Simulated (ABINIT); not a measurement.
Here is an ABINIT 10.8.3 (patched build) calculation.

File run.abi:

```
# Pseudopotentials
pp_dirpath "./"
pseudos "La.LDA_PW-JTH.xml, N.LDA_PW-JTH.xml"

# Structure
acell 3*1.0
rprim
     7.8836633817    -0.1815063045    -0.1426837710
    -4.0990219445     6.9408582311     0.0177804331
    -0.2043077400    -0.0885582354    10.9755916928
ntypat 2
znucl 57 7
natom 4
typat 1 1 2 2
xred
     0.6666666667     0.3333333333     0.4975476600
     0.3333333333     0.6666666667     0.9975476600
     0.6666666667     0.3333333333     0.9124523400
     0.3333333333     0.6666666667     0.4124523400
chkprim 0
chksymtnons 0
tolsym 1.0e-6

# Plane-wave basis
ecut 26.0
pawecutdg 48.0

# k points
kptopt 1
ngkpt 6 6 4
nshiftk 1
shiftk 0.0 0.0 0.0

# Exchange and correlation
ixc 7

# Bands and occupations
nband 23
occopt 3
tsmear 0.05 eV

# SCF cycle
nstep 100
tolvrs 1.0e-9

# Output
iomode 3
prtwf 0
prtden 0
prteig 0
prtebands 0
enunit 2
```

Potentials or basis: JTH PAW LDA v2.0.

The run is started by

```bash
$ mpirun --bind-to none -np 4 abinit run.abi > log 2>&1
```

(1) What does it give for the largest force?

(2) Estimate the pressure.

Answers

(1) 0.351 eV/Å.

(2) -4.1 GPa.

Cost: the LDA single point behind this (4 atoms in its input) took 1.8 min of wall time on 4 MPI ranks of Arm Neoverse V2. The host was shared, so the time is rough.
